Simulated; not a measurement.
LiVO2

Level of theory: DFT, PBE+U (U_eff = 3.2 eV on V 3d), scalar-relativistic, collinear spin; plane waves to 420 eV with PAW datasets, 10×10×5 k-mesh, Gaussian smearing of 0.05 eV; PAW files: the program's generated set soft_2.

```
CELL_PARAMETERS angstrom
1.51690 0.87578 4.90367
-1.43787 -0.83015 9.77520
0.03957 -3.38915 9.77520
ATOMIC_POSITIONS crystal
Li 0.00000 0.00000 0.00000
V 0.50000 0.50000 0.00000
O 0.25120 0.23921 0.00000
O 0.74880 0.76079 0.00000
Li 0.00000 0.00000 0.50000
V 0.50000 0.50000 0.50000
O 0.25120 0.23921 0.50000
O 0.74880 0.76079 0.50000
```

The chain of runs began from a cell as deposited in COD, expanded in volume.

Magnetic state: antiferromagnetic, site spin moments V 1.52, -1.52 μB.

The cell is relaxed to zero pressure at this level.

The cell has space group C2/m (read at 0.01 Å). In it the stress is 0.04, 0.03, 0.03, 0.01, 0.01, 0.01 GPa and the largest force component 0.004 eV/Å. Each change below starts from this cell, without further relaxation. Stress is in GPa, positive in compression, in the order xx, yy, zz, yz, xz, xy; energies are counted from the cell above.

Question: One atom was moved along a Cartesian axis, and these forces appeared. Which atom, and about how far?
```tsv
atom	Fx (eV/Å)	Fy	Fz
Li1	-0.012	-0.007	-0.008
V2	0.045	0.026	0.057
O3	0.014	0.008	-0.228
O4	-0.024	-0.014	0.044
Li5	0.013	0.007	-0.012
V6	-0.047	-0.027	0.116
O7	-0.012	-0.007	-0.024
O8	0.024	0.014	0.054
```

Answer: Atom 3 (O) is moved by 0.02 Å along z; the energy changes by 2.2 meV per cell.

Question: What stress follows from an engineering strain of -2 % in xy, atoms carried along?

Answer: -0.13, -0.16, 0.15, -0.09, -0.14, 2.10 GPa; the energy changes by 9.9 meV per cell. The gap on the mesh goes from 1.74 eV to 1.79 eV.
| atom | Fx (eV/Å) | Fy | Fz |
| --- | --- | --- | --- |
| Li1 | 0.000 | 0.000 | 0.000 |
| V2 | 0.000 | 0.000 | 0.000 |
| O3 | 0.035 | -0.012 | 0.012 |
| O4 | -0.035 | 0.012 | -0.012 |
| Li5 | 0.000 | 0.000 | 0.000 |
| V6 | 0.000 | 0.000 | 0.000 |
| O7 | 0.035 | -0.012 | 0.012 |
| O8 | -0.035 | 0.012 | -0.012 |
The change of the stress over the strain gives a clamped-atom stiffness of about 105 GPa for this component.
In a harmonic crystal the energy would rise by V(½Cε² − σ₀ε), with σ₀ the stress of the unstrained cell, = 9.8 meV, which matches.

With a Hubbard U or exact exchange the result depends on the state in which the open shell ends, and a lower one can't be excluded. Site moments are of spin, integrated over atomic spheres.

Run times: 3 timed runs behind this (inputs of 8 atoms) needed 29 to 96 s of wall time each, on 4 threads of Arm Neoverse V2. Launch command: `dft run input.yaml --threads 4 --pin off --max-ram 7168MiB --backend cpu --events-out ev --progress --plain --runs-dir out`. The hosts were shared, and the program was a development build.
